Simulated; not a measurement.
LaGa₂, DFT, PBEsol, all-electron PAW with datasets made for the crystal, scalar-relativistic, run on 1 thread of Arm Neoverse V1 on a shared host.

The structure is an experimental refinement, used without relaxation. The listed cell was then made from it by scaling, straining or moving an atom.

Command: `dft run input.yaml --threads 1 --pin off --max-ram 4096MiB --backend cpu --events-out ev --progress --plain --runs-dir out`

```yaml
crystal:
  lattice:
    - [4.2947892893, 0.0, 0.0]
    - [-2.1473946447, 3.7193966284, 0.0]
    - [0.0, 0.0, 4.4103002239]
  atoms:
    - { symbol: La, position: [0.0, 0.0, 0.0] }
    - { symbol: Ga, position: [0.6666666667, 0.3333333333, 0.5] }
    - { symbol: Ga, position: [0.3333333333, 0.6666666667, 0.5] }
kpoints:
  mp_grid: { grid: [11, 11, 9] }
scf:
  occupations: { method: fermi_dirac, width: 0.05 }
hamiltonian:
  xc: pbesol
  pseudopotentials: { kind: all_electron, datasets: crystal }
output:
  forces: true
  stress: true
  eigenvalues: true
  efg: { contact_densities: true }
```

Task: How large is the problem that the program sets up?

Result: 80 irreducible k-points, 829 plane waves at Γ, 23 bands.

Task: About how long does it take, and how much memory does it use?

Result: 25 s of wall time for 9 SCF iterations, with a peak of 0.7 GiB. Times on shared machines scatter by tens of per cent.

Task: And the same cell and mesh by PAW (frozen-core files), asked for forces, stress, eigenvalues, efg, on the same hardware?

Result: 10 s, peak memory 0.48 GiB.
